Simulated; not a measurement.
# InRh: moving In off its site

InRh, Pm-3m, a = 3.196 Å (as given, not relaxed at this level: -1.1 GPa). The structure is a COD entry; whether it is the stable form wasn't checked. The program: PBEsol, PAW, 420 eV, Γ-centred 16×16×16 mesh on 2 atoms, Gaussian smearing 0.15 eV; no spin polarisation.

```xyz
2
Lattice="3.1960 0.0000 0.0000 0.0000 3.1960 0.0000 0.0000 0.0000 3.1960" Properties=species:S:1:pos:R:3 pbc="T T T"
In    1.5980    1.5980    1.5980
Rh    0.0000    0.0000    0.0000
```

Atom 1 (In) moves by x along the unit vector (-0.577, -0.577, -0.577), with its periodic images; all else is held. y is the free energy of the cell over the start, F the force along the path summed over the moved atoms. Symmetry makes y even in x.

| x (Å) | y (meV) | F (eV/Å) |
| --- | --- | --- |
| -0.5000 | ? | ? |
| -0.2500 | 210.2 | 1.84 |
| 0.0000 | 0.0 | 0.00 |
| 0.0625 | 12.0 | -0.39 |
| 0.1250 | 49.0 | -0.80 |
| 0.1875 | 113.6 | -1.27 |
| 0.3125 | 345.7 | -2.52 |
| 0.3750 | 529.3 | -3.38 |
| 0.4375 | 773.5 | -4.47 |

Question: Fit y = c2 x² + c4 x⁴ to the energies of the other rows, give the force constant, and predict energy and force of the missing row.

Answer: Least squares on the rows shown. y = 3025.7 x² + 5292.8 x⁴. The force constant is 2 c2 = 6.05 eV/Å² (for all images moving together, not for a lone atom). With two atoms in a cubic cell this is the optical mode at Γ (in a metal it hangs on mesh and smearing): ω = 521.5 √(2 c2/μ) = 174 cm⁻¹ for μ = 54.27 u. The force −dy/dx at the missing row is 5.67 eV/Å (computed 5.86). At x = -0.5000 the fit asked for gives 1087.2 meV. The run gave 1094.6 meV, so the fit is 7.4 meV too low, a small miss on the scale of the series.

Time and hardware: 9 of the runs behind this (PBEsol single point; inputs of 2 atoms) took 5.3 to 33 s of wall time each (median 22 s), on one thread of Arm Neoverse V1. Launch command: `dft run input.yaml --threads 1 --pin off --max-ram 2560MiB --backend cpu --events-out ev --progress --plain --runs-dir out`. The hosts were shared with other jobs. The program was a development build.
